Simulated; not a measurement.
Crystal: Ba2CoWO6.

```
W Ba Co O
1.0
     0.00000    4.05399    4.05399
     4.05399    0.00000    4.05399
     4.05399    4.05399    0.00000
W Ba Co O
1 2 1 6
Direct
  0.50000 0.50000 0.50000
  0.75000 0.75000 0.75000
  0.25000 0.25000 0.25000
  0.00000 0.00000 0.00000
  0.73750 0.73750 0.26250
  0.26250 0.26250 0.73750
  0.73750 0.26250 0.73750
  0.26250 0.73750 0.73750
  0.26250 0.73750 0.26250
  0.73750 0.26250 0.26250
```

Alike in all runs: program unnamed; functional PBE; potentials or basis built-in PAW; cutoff 420 eV (not typed: the program's choice for these potentials); k mesh 5 × 5 × 5; occupations fermi-dirac, width 0.05 eV.

The same cell was started in several ways:

```tsv
start	free energy over the lowest (meV/atom)	net moment (μB)	site or absolute moments (μB)	gap
collinear spin, ferromagnetic start of up to 4 μB; fixed moment 4	109.3	4.00	W +0.20; Ba +0.00; Co +2.73; O +0.11	-
collinear spin, program default start; fixed moment 0	79.2	0.00	-	-
collinear spin, ferromagnetic start of up to 0.5 μB; fixed moment 0.5	70.7	0.50	W +0.00; Ba -0.00; Co +0.51; O -0.00	-
collinear spin, ferromagnetic start of up to 1.5 μB; fixed moment 1.5	38.9	1.50	W +0.00; Ba -0.00; Co +1.43; O +0.01	-
collinear spin, ferromagnetic start of up to 3 μB; fixed moment 3	0.0	3.00	W -0.01; Ba -0.00; Co +2.53; O +0.07	-
collinear spin, ferromagnetic start of up to 2.5 μB; fixed moment 2.5	13.8	2.50	W -0.01; Ba -0.00; Co +2.20; O +0.04	-
collinear spin, ferromagnetic start of up to 1 μB; fixed moment 1	48.3	1.00	W +0.01; Ba -0.00; Co +1.00; O -0.01	-
collinear spin, ferromagnetic start of up to 2 μB; fixed moment 2	27.2	2.00	W -0.00; Ba -0.00; Co +1.84; O +0.02	-
```

All polarised runs hold their moment fixed, so the table maps the energy against it. A still lower state may exist.

Caveats: the total moment is fixed, so each spin has its own Fermi level; a cell with one magnetic atom can't hold antiferromagnetic order, which such compounds often take (some runs); forces of over 1 eV/Å show positions far from the minimum, so gaps and moduli don't describe the material at rest (some runs).

Time and hardware: 8 timed runs behind this (PBE single point; inputs of 10 atoms) needed 2.1 to 4.9 s of wall time each (median 3.9 s), on 4 threads of Arm Neoverse V2. Launch command: `dft run input.yaml --threads 4 --pin off --max-ram 11264MiB --backend cpu --events-out ev --progress --plain --runs-dir out`. The hosts were shared with other jobs. The program was a development build.
